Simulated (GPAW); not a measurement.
ZrC:

```
Zr C
1.0
     0.00000    2.36500    2.36500
     2.36500    0.00000    2.36500
     2.36500    2.36500    0.00000
Zr C
1 1
Direct
  0.50000 0.50000 0.50000
  0.00000 0.00000 0.00000
```

| Quantity | Value |
| --- | --- |
| Program | GPAW 26.7.0 |
| Task | relaxation of cell and atoms |
| Functional | PBEsol |
| Dispersion | D3(BJ)+ATM |
| Potentials or basis | PAW data sets generated in the run's folder for this functional |
| Cutoff | 800 eV |
| Basis | pw |
| k mesh | 10 × 10 × 10 |
| Occupations | fermi-dirac, width 0.05 eV |
| Spin | no spin polarisation |

At the start: pressure -13.3 GPa; volume 13.23 Å³/atom.

Problem. How do energy, volume and symmetry change on relaxing?

Solution. Over 4 steps the energy falls by 33.5 meV/atom and the volume is 12.44 Å³/atom (-5.9 %); space group Fm-3m (No. 225, to 0.05 Å).

The path:
```csv
step,energy change (eV),largest force (eV/Å),pressure (GPa),volume (Å³)
1,0.0000,0.0000,-13.35,26.46
2,-0.0418,0.0000,-8.60,25.84
3,-0.0669,0.0000,0.61,24.82
4,-0.0671,0.0000,-0.02,24.89
```

Final structure:
```xyz
2
Lattice="0.0000 2.3173 2.3173 2.3173 0.0000 2.3173 2.3173 2.3173 0.0000" Properties=species:S:1:pos:R:3 pbc="T T T"
Zr    2.3173    2.3173    2.3173
C     0.0000    0.0000    0.0000
```

Caveat: the real-space grid changes only in steps as the cell moves; pairwise dispersion overbinds metals, which lowers pressure and volume.

Time and hardware: the GPAW run behind this (2 atoms in its input) took 1.8 min on one thread of Arm Neoverse V1. The host was shared, so the time is rough.
